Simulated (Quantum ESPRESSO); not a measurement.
The system is SrFeO3.

```
CELL_PARAMETERS angstrom
3.82881 0.00000 0.00000
0.00000 3.82881 0.00000
0.00000 0.00000 3.82881
ATOMIC_POSITIONS crystal
Sr 0.00000 0.00000 0.00000
Fe 0.50000 0.50000 0.50000
O 0.50000 0.50000 0.00000
O 0.50000 0.00000 0.50000
O 0.00000 0.50000 0.50000
```

The cell is a database's computed one.

Base run:

* Program: Quantum ESPRESSO 7.5
* Functional: PBEsol
* Potentials or basis: GBRV 1.5 PBEsol
* Cutoff: 762 eV
* Density cutoff: 6095 eV
* k mesh: 5 × 5 × 5
* Occupations: fermi-dirac, width 0.05 eV
* Spin: collinear spin, ferromagnetic start
* Starting moments: [0.0, 3.0, 0.0, 0.0, 0.0] μB
* Hubbard terms: Fe d U = 5 eV

Its results: band gap on the k mesh none (metal or under the smearing width); pressure 3.0 GPa; net moment 4.02 μB per cell; site moments Sr +0.01; Fe +3.49; O +0.05 μB.

**Question.** After a change of settings the same cell gave: band gap on the k mesh none (metal or under the smearing width); pressure -2.1 GPa; net moment 3.77 μB per cell; site moments Sr +0.01; Fe +3.06; O +0.12 μB. Which change was it?
A. hubbard terms from Fe d U = 5 eV to Fe d U = 1 eV
B. k mesh from 5 × 5 × 5 to 7 × 7 × 7; hubbard terms from Fe d U = 5 eV to none; hubbard projectors from atomic to none
C. hubbard terms from Fe d U = 5 eV to none
D. hubbard terms from Fe d U = 5 eV to Fe d U = 2 eV

**Answer.** D.

Caveats: a cell with one magnetic atom can't hold antiferromagnetic order, which such compounds often take.

Not every run made on this cell is shown here.

Wall time of the runs with 5 atoms in the input: PBEsol single point, 80 s on 2 MPI ranks of AMD EPYC (Zen 3); PBEsol+U single point (7 runs), 74 s to 1.7 min each on 2 MPI ranks of AMD EPYC (Zen 3); PBEsol band structure, 88 s on 2 MPI ranks of Intel Xeon 6975P-C (Granite Rapids). The times give a sense of scale, and aren't a controlled comparison. The hosts were shared with other jobs, which can slow a run.
